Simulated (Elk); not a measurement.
Runs of Elk 11.2.3 (patched build) on NaI. The structure is cubic, space group Fm-3m (No. 225). The conventional cell has a = 6.473 Å, b = 6.473 Å, c = 6.473 Å, α = 90.00°, β = 90.00°, γ = 90.00°. Around I (site symmetry m-3m) lie 6 Na at 3.24 Å. Around Na (site symmetry m-3m) lie 6 I at 3.24 Å. 

| cell | band path | tasks | strain along z | tshift | gap on the mesh (eV) |
| --- | --- | --- | --- | --- | --- |
| as given | G-X-W-K-G-L-U-W-L-K | [0, 21, 10] | - | - | (b) |
| strained along z by -0.04 | G-X-Y-S-G-Z-S1-N-P-Y1-Z | [0, 21, 10] | -0.04 | - | 3.74 |
| strained along z by 0.02 | G-X-Y-S-G-Z-S1-N-P-Y1-Z | [0, 21, 10] | 0.02 | - | (a) |
| strained along z by 0.04 | G-X-Y-S-G-Z-S1-N-P-Y1-Z | [0, 21, 10, 33, 43, 53] | 0.04 | no | 3.52 |
| strained along z by -0.02 | G-X-Y-S-G-Z-S1-N-P-Y1-Z | [0, 21, 10, 33, 43, 53] | -0.02 | no | 3.69 |

Alike in all rows: task bands dos; level PBE; potentials or basis APW+lo converged; no spin polarisation; k mesh 6 × 6 × 6; smearing fermi-dirac 0.05 eV; rgkmax 10.

Question: Estimate the missing entries.

Answer: (a) 3.58; (b) 3.64.

Caveats: spin-orbit coupling is left out, which moves the levels of the heavy elements; some core charge leaks from the spheres.

A k mesh can miss the band edges, and the runs leave out spin-orbit coupling on I.

Timing: 5 timed runs behind this (inputs of 2 atoms) took 56 s to 2.1 min of wall time each (median 88 s), on 2 threads of Arm Neoverse V2. Launch command: `OMP_NUM_THREADS=2 elk`. The hosts were shared, so the times are rough.
